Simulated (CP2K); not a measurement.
The system is CuO.

```
Cu O
1.0
     2.99327    0.00000    0.00000
     1.49663    2.59225    0.00000
     1.49663    0.86408    4.88799
Cu O
2 2
Direct
  0.50389 0.47699 0.48801
  0.00389 0.97699 0.98801
  0.74611 0.77301 0.76199
  0.24611 0.27301 0.26199
```

The cell comes from a database or a generator and needn't be the stable form of this composition.

The cell isn't the ideal one: atoms moved 0.2 Å in one direction.

Base run:

| Item | Value |
| --- | --- |
| Program | CP2K 2026.2 |
| Functional | OLYP |
| Potentials or basis | POTENTIAL_UZH Cu GTH-PBE-q11, O GTH-PBE-q6; TZVP-MOLOPT-PBE-GTH basis |
| Density cutoff | 11565 eV |
| k mesh | 10 × 10 × 6 |
| Occupations | fermi-dirac, width 0.05 eV |
| Spin | no spin polarisation |

Its results: band gap on the k mesh none (metal or under the smearing width); pressure 8.4 GPa.

Task: After a change of settings the same cell gave: band gap on the k mesh none (metal or under the smearing width); pressure 0.2 GPa. Which change was it?
A. functional from OLYP to PBEsol
B. functional from OLYP to optB88-vdW
C. functional from OLYP to rev-vdW-DF2
D. functional from OLYP to LDA

Result: A.

PBEsol binds more tightly than OLYP, so the same cell stands under less pressure.

Caveats: the potentials were made for another functional, which shifts forces and pressure; the basis of atomic orbitals isn't converged, which shifts pressures, moduli and gaps; the run has no spin polarisation; semilocal functionals often make such compounds metallic where correlation or magnetic order opens a gap, which also shifts bond lengths.

Timing: 7 timed runs behind this (inputs of 4 atoms) needed 3 to 6.1 min of wall time each (median 3.3 min), on 2 MPI ranks of Arm Neoverse V1. Launch command: `OMP_NUM_THREADS=1 mpirun -n 2 cp2k.psmp -i cuo_charges.inp -o cuo_charges.out`. The hosts were shared with other jobs, which can slow a run.
